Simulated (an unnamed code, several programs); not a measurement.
GeSe2 (I-42d) from a database of computed structures, relaxed with PBE in the unnamed code (plane waves, PAW): space group I-42d (No. 122), tetragonal; a = 6.042 Å, c = 9.703 Å in the conventional setting, 29.52 Å³ an atom. Around Ge lie 4 Se at 2.40 Å; around Se lie 2 Ge at 2.40 Å. The cell was then scaled with its shape and fractional coordinates held, which makes it stiffer than a relaxed compression. The values are computed, spin-unpolarised, and not measurements.

```tsv
V (Å³/atom)	E (meV/atom)
27.750	18.01
28.636	4.26
29.522	0.00
31.293	14.33
```

(1) Pass a cubic E = c₀ + c₁u + c₂u² + c₃u³, with u = V − 29.300 Å³, through these points.

(2) Where is the minimum, and what bulk modulus follows?

(3) Predict the energy and the pressure at the withheld volume, 30.407 Å³.

## Answers

(1) c₀ = 0.25, c₁ = -2.317, c₂ = 5.376, c₃ = -0.3358 (meV and Å³).

(2) dE/du = 0 at u = +0.220, so V₀ = 29.52 Å³. B = V₀ d²E/dV² = 29.52 × (2c₂ + 6c₃u) = 29.52 × 10.308 = 304 meV/Å³, and 1 meV/Å³ is 0.16022 GPa: 49 GPa. A third-order Birch-Murnaghan fit to all five points gives 29.52 Å³ and 48 GPa.

(3) With u = +1.107: E ≈ 3.82 meV and P = −dE/dV ≈ -1.34 GPa. The run gives 3.77 meV and, from its stress, -1.33 GPa.

Time and hardware: 5 of the runs behind this (PBE single point; inputs of 6 atoms) took 11 to 12 s of wall time each (median 11 s), on 2 threads of Arm Neoverse V1. Launch command: `dft run input.yaml --threads 2 --pin off --max-ram 3686MiB --backend cpu --events-out ev --progress --plain --runs-dir out`. The hosts were shared with other jobs. The unnamed code was a development build.
